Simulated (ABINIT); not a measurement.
Crystal: BiTe3.

```xyz
4
Lattice="2.1584 1.2462 8.2915 -2.1584 1.2462 8.2915 0.0000 -2.4923 8.2915" Properties=species:S:1:pos:R:3 pbc="T T T"
Bi    0.0000    0.0000   15.1097
Te    0.0000    0.0000    4.8461
Te    0.0000    0.0000    0.5652
Te    0.0000    0.0000   19.3157
```

The cell comes from a database or a generator and needn't be the stable form of this composition.

Base run:

| Quantity | Value |
| --- | --- |
| Program | ABINIT 10.8.3 (patched build) |
| Functional | PBE |
| Potentials or basis | JTH PAW PBE v2.0 |
| Cutoff | 599 eV |
| k mesh | 7 × 7 × 7 |
| Occupations | fermi-dirac, width 0.05 eV |
| Spin | no spin polarisation |

Its results: band gap on the k mesh none (metal or under the smearing width); pressure -0.1 GPa; largest force 0.073 eV/Å.

The run is repeated on the same cell with these changes: functional from PBE to r2SCAN; cutoff from 599 eV to 707 eV; fine-grid cutoff from 1197.3 eV to 1306.15 eV. What comes out?

Band gap on the k mesh none (metal or under the smearing width); pressure -0.9 GPa; largest force 0.193 eV/Å.

Caveats: spin-orbit coupling is left out, which moves the levels of the heavy elements; the PAW data sets were made with another functional, which shifts forces and pressure a little (some runs).

Wall-clock times with 4 atoms in the input: PBE band structure, 3.3 min; r2SCAN band structure, 16 min. They ran on 4 MPI ranks of Intel Xeon Platinum 8488C (Sapphire Rapids). Launch command: `mpirun --bind-to none -np 4 abinit run.abi > log 2>&1`. This isn't a like-for-like benchmark. The hosts were shared, so the times are rough.
